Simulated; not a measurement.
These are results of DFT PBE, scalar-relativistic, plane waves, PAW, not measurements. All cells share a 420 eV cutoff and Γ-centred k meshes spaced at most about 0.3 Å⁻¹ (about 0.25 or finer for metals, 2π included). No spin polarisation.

Temperature and zero-point effects are left out.

Task: Order these relaxed structures of LaRu2 by energy, lowest first, with the energy over the lowest of them.
A. Space group P6/mmm (No. 191), hexagonal, a = 4.182 Å, c = 4.531 Å. Around La lie 12 Ru at 3.31 Å, 6 La at 4.18 Å and 2 La at 4.53 Å; around Ru lie 3 Ru at 2.41 Å and 6 La at 3.31 Å.
B. Space group Fd-3m (No. 227), cubic, a = 7.711 Å. La has 12 Ru at 3.20 Å and 4 La at 3.34 Å; around Ru lie 6 Ru at 2.73 Å and 6 La at 3.20 Å.
C. Space group P4/mmm (No. 123), tetragonal, a = 3.998 Å, c = 4.668 Å. La has 8 Ru at 3.06 Å and 4 La at 4.00 Å; around Ru lie 2 Ru at 2.32–2.34 Å and 4 La at 3.06 Å.

Result: B (0 meV/atom), A (118 meV/atom), C (854 meV/atom). Forms: B cubic Laves (C15) type, Fd-3m; A AlB2 type, P6/mmm; C P4/mmm. Counting all near atoms (those within 1.25 times the shortest distance at each site; a plus sign parts nearer from farther groups): B has La 16, Ru 6+6; A has La 12, Ru 3; C has La 8, Ru 2. Origin: A and C, invented; B, reached from a Materials Project cell.

Cells relaxed within their symmetry can be saddle points. Some candidate types were left out of the draw beforehand, so a known form may be missing.
